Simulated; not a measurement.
The cell is an 18-atom cell of WSb2O6 (P2_1) from a materials database; cell and atoms were relaxed with r2SCAN+rVV10. The symmetry is P2_1 (No. 4, monoclinic); conventional cell a = 5.533 Å, b = 4.922 Å, c = 9.236 Å, β = 96.8°, 13.88 Å³ an atom. Sb has 3 O at 1.99–2.08 Å; W has 6 O at 1.80–2.11 Å; O has 2 W at 1.80–2.11 Å; O has 2 W at 1.81–2.09 Å; O has 1 W at 1.88 Å and 1 Sb at 2.08 Å; O has 2 Sb at 1.99–2.02 Å (further sites aren't listed).

```cif
data_structure
_symmetry_space_group_name_H-M 'P2_1'
_symmetry_Int_Tables_number 4
_cell_length_a 5.5329
_cell_length_b 4.9223
_cell_length_c 9.2364
_cell_angle_alpha 90.000
_cell_angle_beta 96.797
_cell_angle_gamma 90.000
_cell_volume 249.79
loop_
_atom_site_label
_atom_site_type_symbol
_atom_site_symmetry_multiplicity
_atom_site_Wyckoff_symbol
_atom_site_fract_x
_atom_site_fract_y
_atom_site_fract_z
_atom_site_occupancy
Sb1 Sb 2 a 0.61203 0.95335 0.16887 1
Sb2 Sb 2 a 0.11383 0.54499 0.16671 1
W1 W 2 a 0.75764 0.54020 0.50943 1
O1 O 2 a 0.45765 0.28770 0.44118 1
O2 O 2 a 0.95809 0.21706 0.43903 1
O3 O 2 a 0.76193 0.34558 0.68525 1
O4 O 2 a 0.73446 0.64289 0.31209 1
O5 O 2 a 0.38798 0.68620 0.06141 1
O6 O 2 a 0.89129 0.82095 0.06630 1
```

3 runs of the program on this cell differ in the functional (and in the settings that go with it). Levels are in eV from each run's valence top; v1 is the last filled band, c1 the first empty one.

Run A, mean stress -0.3 GPa (compression positive):
```tsv
point	v4	v3	v2	v1	c1	c2
Γ	-1.39	-0.84	-0.65	0.00	2.59	3.52
Z	-0.90	-0.90	-0.47	-0.47	3.84	3.84
D	-1.11	-1.11	-0.48	-0.48	3.78	3.78
B	-1.41	-0.77	-0.35	-0.32	2.57	3.46
A	-1.65	-1.51	-0.48	-0.32	3.70	3.84
E	-1.21	-1.21	-0.18	-0.18	3.20	3.20
```

Run B, mean stress +6.9 GPa (compression positive):
```tsv
point	v4	v3	v2	v1	c1	c2
Γ	-0.96	-0.79	-0.53	0.00	1.76	2.61
Z	-0.77	-0.77	-0.38	-0.38	2.90	2.90
D	-0.96	-0.96	-0.40	-0.40	2.85	2.85
B	-0.98	-0.61	-0.36	-0.27	1.74	2.55
A	-1.31	-1.22	-0.39	-0.24	2.76	2.90
E	-0.99	-0.99	-0.14	-0.14	2.32	2.32
```

Run C, mean stress -0.3 GPa (compression positive):
```tsv
point	v4	v3	v2	v1	c1	c2
Γ	-1.43	-0.86	-0.66	0.00	3.31	4.24
Z	-0.91	-0.91	-0.48	-0.48	4.57	4.57
D	-1.13	-1.13	-0.49	-0.49	4.51	4.51
B	-1.46	-0.79	-0.35	-0.33	3.28	4.18
A	-1.68	-1.54	-0.50	-0.33	4.42	4.56
E	-1.23	-1.23	-0.19	-0.19	3.92	3.92
```

Task: Match the runs to PBE, HSE06, PBE0.

Result: A is HSE06, B is PBE, C is PBE0. In order of the gap: PBE 1.74, HSE06 2.57, PBE0 3.28 eV.

No spin polarisation and no zero-point or thermal motion.

No spin-orbit coupling is included; it can move band edges with weight on the heavy atoms by tenths of an eV.

The program warns that its thresholds are loose for a hybrid's stress.

The meshes of the hybrids are coarse, so their gaps aren't converged to the digits shown.

Cost: 5 timed runs behind this (inputs of 18 atoms) took 4.1 s to 2.2 min of wall time each (median 44 s), on one NVIDIA H100 GPU, with 4 threads of AMD EPYC 7R13 (Zen 3). For example: PBE band structure, 4.1 s; r2SCAN+rVV10 relaxation, 30 s; HSE06 single point, 60 s; PBE0 single point, 2.2 min. This isn't a like-for-like benchmark. The hosts were shared, and the program was a development build.
